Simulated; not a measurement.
# Ca in ZrSe₃

The calculation used DFT PBE+D3(BJ), scalar-relativistic, plane waves, PAW.

Plane waves to 420 eV, a k mesh through Γ of 6×8×4 on the computed 8-atom cell and Gaussian smearing (0.10 eV); no spin polarisation for the host; each changed cell takes a mesh and smearing chosen by its own gap and starts from the host's moments or customary ones, or runs without spin. Cells and atoms are relaxed to the nearest stationary point that keeps the symmetry of their start (forces under 0.02 to 0.04 eV/Å, stress under 0.1 to 0.2 GPa); energies are at zero smearing, without zero-point or thermal terms.

Relaxed host (gap on the mesh 0 eV):

```
Zr Se
1.0
     5.34489    0.00000    0.01511
     0.00000    3.71368    0.00000
    -1.18834    0.00000    9.25836
Zr Se
2 6
Direct
  0.28509 0.25000 0.66145
  0.71491 0.75000 0.33855
  0.76305 0.25000 0.55639
  0.23695 0.75000 0.44361
  0.44734 0.25000 0.16997
  0.55266 0.75000 0.83003
  0.89440 0.25000 0.16014
  0.10560 0.75000 0.83986
```

Cases: (1) 2 Ca in a 1×1×1 repeat of the cell, at (0.167 0.750 0.111), (0.833 0.250 0.889) in fractions of that repeat, 2.41 Å from the nearest atom of the relaxed host.

Question: Give the energy per Ca taken from Ca metal (negative: uptake is favourable), the mean voltage, the swelling and the final surroundings.

Answer:
```tsv
case	formula	energy per Ca (eV)	mean voltage (V)	ΔV (%)	principal strains (%)	nearest host atoms of the first Ca	gap (eV)
1	CaZrSe3	-3.40	1.70	+30.8	+39.3 -0.1 -6.1	7 (Se) from 2.87 Å	0.71
```

Each ion keeps what symmetry its start has, so a lower place off a symmetric site can be missed, above all for H.

Voltages count 2 electrons per Ca and hold for the ions inside the host, not for its break-up into other phases.

Relaxed structure of case 1:

```cif
data_structure
_symmetry_space_group_name_H-M 'P2_1/m'
_symmetry_Int_Tables_number 11
_cell_length_a 7.4256
_cell_length_b 3.7108
_cell_length_c 8.7693
_cell_angle_alpha 90.000
_cell_angle_beta 95.811
_cell_angle_gamma 90.000
_cell_volume 240.40
loop_
_atom_site_label
_atom_site_type_symbol
_atom_site_symmetry_multiplicity
_atom_site_Wyckoff_symbol
_atom_site_fract_x
_atom_site_fract_y
_atom_site_fract_z
_atom_site_occupancy
Zr1 Zr 2 e 0.18039 0.25000 0.67454 1
Se1 Se 2 e 0.81213 0.25000 0.54901 1
Se2 Se 2 e 0.56576 0.25000 0.20055 1
Se3 Se 2 e 0.98955 0.25000 0.15911 1
Ca1 Ca 2 e 0.27818 0.75000 0.11691 1
```

In CaZrSe3 a bond of the host changes by more than 0.6 Å or the volume by a third: the framework has rearranged or swollen or shrunk strongly, and the figure may no longer describe a topotactic step.

Cost: 2 runs of about 9.1 core-minutes in all, on Arm Neoverse V1 (shared hosts).